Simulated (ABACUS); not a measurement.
Crystal: TlCl.

```
CELL_PARAMETERS angstrom
3.83400 0.00000 0.00000
0.00000 3.83400 0.00000
0.00000 0.00000 3.83400
ATOMIC_POSITIONS crystal
Tl 0.00000 0.00000 0.00000
Cl 0.50000 0.50000 0.50000
```

- Program: ABACUS 3.10.1
- Task: single point
- Functional: PBE
- Potentials or basis: PseudoDojo NC SR 0.4.1 PBE standard
- Cutoff: 1361 eV
- Density cutoff: 5442 eV
- Basis: DZP LCAO (the cutoffs set its grid)
- k mesh: 7 × 7 × 7
- Occupations: fermi-dirac, width 0.05 eV
- Spin: no spin polarisation

On this cell: pressure 1.9 GPa; largest force zero by symmetry; band gap on the k mesh 2.57 eV, direct.

The same run follows on a disturbed copy (atoms moved at random, drawn with an rms of 0.05 Å):

```
Tl Cl
1.0
     3.83400    0.00000    0.00000
     0.00000    3.83400    0.00000
     0.00000    0.00000    3.83400
Tl Cl
1 1
Direct
  0.98993 0.00856 0.01465
  0.49742 0.50706 0.49637
```

Q: What does the disturbed cell give?

A: The energy moves by +0.7 meV/atom; pressure 1.9 GPa; largest force 0.041 eV/Å; band gap on the k mesh 2.56 eV, indirect (least direct gap 2.57 eV).

Forces in eV/Å, atoms in the order of the input:
```
Tl   0.016 -0.003 -0.038
Cl  -0.016  0.003  0.038
```

Caveats: the atomic orbitals were generated for these runs and aren't a published set; spin-orbit coupling is left out, which as a rule narrows the gap of such compounds by several tenths of an eV; an odd mesh through Γ misses points on the zone boundary, where band edges often lie; the basis of atomic orbitals isn't converged, which shifts pressures, moduli and gaps.

Time and hardware: of two timed runs behind this (PBE single point; inputs of 2 atoms), the shorter needed 2.5 s of wall time and the longer 4.8 s, on 4 MPI ranks of Intel Xeon at 2.6 GHz (Ice Lake). Launch command: `OMP_NUM_THREADS=1 mpirun -np 4 abacus > log`. The hosts were shared with other jobs.
